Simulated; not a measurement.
# CuO: band structure with PBE

CuO:

```xyz
4
Lattice="0.0000 -2.1166 -2.1166 -2.1166 0.0000 -2.1166 2.1166 2.1166 -4.2331" Properties=species:S:1:pos:R:3 pbc="T T T"
Cu    0.0233   -0.0336   -4.1419
Cu    0.0233    2.0829   -6.2584
O    -0.0233    0.0336   -6.4409
O    -0.0233    0.0336   -2.2078
```

The cell comes from a database or a generator and needn't be the stable form of this composition.

```yaml
Program: an electronic-structure code
Task: band structure
Functional: PBE
Potentials_or_basis: built-in PAW
Cutoff: "420 eV (not typed: the program's choice for these potentials)"
k_mesh: 10 × 10 × 6
Occupations: fermi-dirac, width 0.05 eV
Spin: no spin polarisation
Path: "[[\"G\", \"L\", \"B1\"], [\"B\", \"Z\", \"G\", \"X\"], [\"Q\", \"F\", \"P1\", \"Z\"], [\"L\", \"P\"]]"
Points_for_each_segment_of_the_path: 14
```

```
Pressure               : 5.6 GPa
Largest force          : 1.199 eV/Å
Band gap on the k mesh : none (metal or under the smearing width)
```

Forces in eV/Å, atoms in the order of the input:
```
Cu  -0.220  0.314 -1.136
Cu  -0.220  0.314 -1.136
O    0.220 -0.314  1.136
O    0.220 -0.314  1.136
```

Stress tensor (GPa, compression positive):
```
 2.80  0.22 -0.67
 0.22  3.54  1.03
-0.67  1.03 10.58
```

Levels at the corners of the path, in eV from the Fermi level:
```tsv
point	band 21	band 22	band 23	band 24	band 25	band 26	band 27	band 28	band 29	band 30
Γ	-1.63	-1.56	-1.44	-1.17	0.53	0.69	1.34	5.84	9.40	13.79
L	-1.50	-1.50	-0.61	-0.61	-0.29	-0.29	7.11	7.11	9.45	9.45
B1	-1.72	-1.55	-1.01	-0.97	-0.20	-0.10	7.82	7.93	9.13	9.13
B	-1.56	-1.51	-1.05	-0.98	-0.10	-0.08	7.86	7.86	9.17	9.17
Z	-1.88	-1.88	-0.17	-0.17	-0.05	-0.05	4.12	4.12	11.98	11.98
Γ	-1.63	-1.56	-1.44	-1.17	0.53	0.69	1.34	5.84	9.40	13.79
X	-1.75	-1.54	-1.13	-0.88	-0.17	-0.09	7.86	8.10	8.89	9.40
Q	-1.63	-1.49	-1.18	-0.96	-0.13	-0.06	7.76	8.29	8.80	9.46
F	-1.66	-1.65	-1.47	-1.47	0.46	0.60	5.50	5.88	9.40	10.58
P1	-1.62	-1.49	-1.47	-1.29	0.22	0.45	5.75	6.37	9.24	10.52
Z	-1.88	-1.88	-0.17	-0.17	-0.05	-0.05	4.12	4.12	11.98	11.98
L	-1.50	-1.50	-0.61	-0.61	-0.29	-0.29	7.11	7.11	9.45	9.45
P	-1.61	-1.44	-1.42	-1.31	0.37	0.64	5.76	6.28	9.24	10.49
```

Run time: 24 s on 2 threads of Arm Neoverse V2, with other jobs on the host, peak memory 0.61 GiB.

Caveat: the pressure holds a Pulay correction of +0.8 GPa for the finite cutoff; the run has no spin polarisation; semilocal functionals often make such compounds metallic where correlation or magnetic order opens a gap, which also shifts bond lengths; forces of over 1 eV/Å show positions far from the minimum, so gaps and moduli don't describe the material at rest. With open d or f shells a metallic result of PBE can be an artefact of self-interaction; +U or a hybrid may open a gap.
